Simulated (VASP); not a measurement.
Sb2O3:

```
CELL_PARAMETERS angstrom
0.00000 5.57595 5.57595
5.57595 0.00000 5.57595
5.57595 5.57595 0.00000
ATOMIC_POSITIONS crystal
Sb 0.88527 0.88527 0.88527
Sb 0.90581 0.36473 0.36473
Sb 0.88527 0.88527 0.34419
Sb 0.36473 0.90581 0.36473
Sb 0.34419 0.88527 0.88527
Sb 0.36473 0.36473 0.36473
Sb 0.88527 0.34419 0.88527
Sb 0.36473 0.36473 0.90581
O 0.81375 0.18625 0.18625
O 0.43625 0.06375 0.43625
O 0.18625 0.81375 0.81375
O 0.06375 0.43625 0.06375
O 0.18625 0.81375 0.18625
O 0.43625 0.43625 0.06375
O 0.81375 0.18625 0.81375
O 0.06375 0.06375 0.43625
O 0.43625 0.06375 0.06375
O 0.18625 0.18625 0.81375
O 0.06375 0.43625 0.43625
O 0.81375 0.81375 0.18625
```

Measurements of this composition are mostly on another form, of space group No. 56.

```yaml
Program: VASP 6.6.1
Task: relaxation of cell and atoms
Functional: rev-vdW-DF2
Potentials_or_basis: VASP PAW PBE potentials, release 64 (Sb, O)
Cutoff: 600 eV
k_mesh: 4 × 4 × 4
Occupations: gaussian, width 0.03 eV
Spin: no spin polarisation
```

At the start: pressure 4.6 GPa; volume 17.34 Å³/atom.

Question: Where does the relaxation end?

Answer: Over 13 steps the energy falls by 14.2 meV/atom and the volume is 16.99 Å³/atom (-2.0 %); space group Fd-3m (No. 227, to 0.05 Å).

Step by step:
```tsv
step	energy change (eV)	largest force (eV/Å)	pressure (GPa)	volume (Å³)
1	0.0000	1.0744	4.57	346.73
2	0.4869	1.8173	-7.69	372.13
3	-0.2134	0.2206	-0.37	355.32
4	-0.2135	0.2251	-0.27	355.12
5	-0.2360	0.1307	-0.29	354.40
6	-0.2474	0.1728	-0.32	353.22
7	-0.2611	0.1127	-0.42	350.58
8	-0.2790	0.0775	-0.61	342.74
9	-0.2690	0.2535	1.29	336.12
10	-0.2828	0.0498	0.03	340.44
11	-0.2841	0.0108	-0.02	340.00
12	-0.2841	0.0120	-0.02	339.99
13	-0.2841	0.0083	0.09	339.83
```

Final structure:
```yaml
crystal:
  lattice:
    - [0.00000, 5.53875, 5.53875]
    - [5.53875, 0.00000, 5.53875]
    - [5.53875, 5.53875, 0.00000]
  atoms:
    - { symbol: Sb, position: [0.88232, 0.88232, 0.88232] }
    - { symbol: Sb, position: [0.89696, 0.36768, 0.36768] }
    - { symbol: Sb, position: [0.88232, 0.88232, 0.35304] }
    - { symbol: Sb, position: [0.36768, 0.89696, 0.36768] }
    - { symbol: Sb, position: [0.35304, 0.88232, 0.88232] }
    - { symbol: Sb, position: [0.36768, 0.36768, 0.36768] }
    - { symbol: Sb, position: [0.88232, 0.35304, 0.88232] }
    - { symbol: Sb, position: [0.36768, 0.36768, 0.89696] }
    - { symbol: O, position: [0.80872, 0.19128, 0.19128] }
    - { symbol: O, position: [0.44128, 0.05872, 0.44128] }
    - { symbol: O, position: [0.19128, 0.80872, 0.80872] }
    - { symbol: O, position: [0.05872, 0.44128, 0.05872] }
    - { symbol: O, position: [0.19128, 0.80872, 0.19128] }
    - { symbol: O, position: [0.44128, 0.44128, 0.05872] }
    - { symbol: O, position: [0.80872, 0.19128, 0.80872] }
    - { symbol: O, position: [0.05872, 0.05872, 0.44128] }
    - { symbol: O, position: [0.44128, 0.05872, 0.05872] }
    - { symbol: O, position: [0.19128, 0.19128, 0.80872] }
    - { symbol: O, position: [0.05872, 0.44128, 0.44128] }
    - { symbol: O, position: [0.80872, 0.80872, 0.19128] }
```

Caveat: the PAW data sets were made with another functional, which shifts forces and pressure a little.

The rev-vdW-DF2 cell relaxation behind this (20 atoms in its input) needed 40 min of wall time on 4 MPI ranks of AMD EPYC 9R45 (Zen 5). Launch command: `mpirun -np 4 vasp_std > vasp.out`. The host was shared with other jobs.
